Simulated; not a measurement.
All cells below were computed with r2SCAN (plane-wave PAW, no spin polarisation, atoms fixed as given).

**Question.** Rank them by formation energy per atom at these unrelaxed geometries, against the elements' usual phases, most negative first.
A.
MoBr2 (500 eV, 10×10×5 mesh on the cell that ran, as a rule the primitive one, gaussian 0.0245 eV)
Space group P-3m1 (No. 164). a = 3.896 Å, b = 3.896 Å, c = 6.425 Å, α = 90.00°, β = 90.00°, γ = 120.00°
| atom | site | symmetry | x | y | z |
| --- | --- | --- | --- | --- | --- |
| Mo | 1a | -3m. | 0.0000 | 0.0000 | 0.0000 |
| Br | 2d | 3m. | 0.6667 | 0.3333 | 0.2381 |
B.
NaTl (500 eV, 4×4×4 mesh on the cell that ran, as a rule the primitive one, fermi-dirac 0.1 eV)
```
Tl Na
1.0
     0.01309    3.64608    3.61594
     3.63347    0.00008    3.62896
     3.61584    3.64147    0.01771
Tl Na
2 2
Direct
  0.52066 0.50597 0.49442
  0.76442 0.75448 0.74057
  0.98661 0.98228 0.00539
  0.25141 0.27367 0.24855
```
C.
Cs2PtI6 (500 eV, 5×5×5 mesh on the cell that ran, as a rule the primitive one, fermi-dirac 0.1 eV)
Space group Fm-3m (No. 225). a = 11.257 Å, b = 11.257 Å, c = 11.257 Å, α = 90.00°, β = 90.00°, γ = 90.00°
```csv
atom,site,symmetry,x,y,z
I,24e,4m.m,0.5000,0.0000,0.7392
Cs,8c,-43m,0.2500,0.7500,0.7500
Pt,4a,m-3m,0.0000,0.0000,0.0000
```

**Answer.** C (-0.96 eV), B (-0.13 eV), A (0.04 eV).

Origins: MoBr2, a known structure type with other elements, at an estimated volume; NaTl, a known structure type with other elements, at an estimated volume; Cs2PtI6, a database entry at a rescaled volume. Caveats for one or more cells: many states at the Fermi level without spin polarisation, so a magnetic state may lie lower; the k mesh is coarse if the cell is a metal; no spin-orbit coupling, which can shift this gap by tenths of an eV.

Timing: 3 timed runs behind this (inputs of 3 to 9 atoms) took 30 s to 2.5 min of wall time each, on one thread (processor not recorded). The program was a development build.
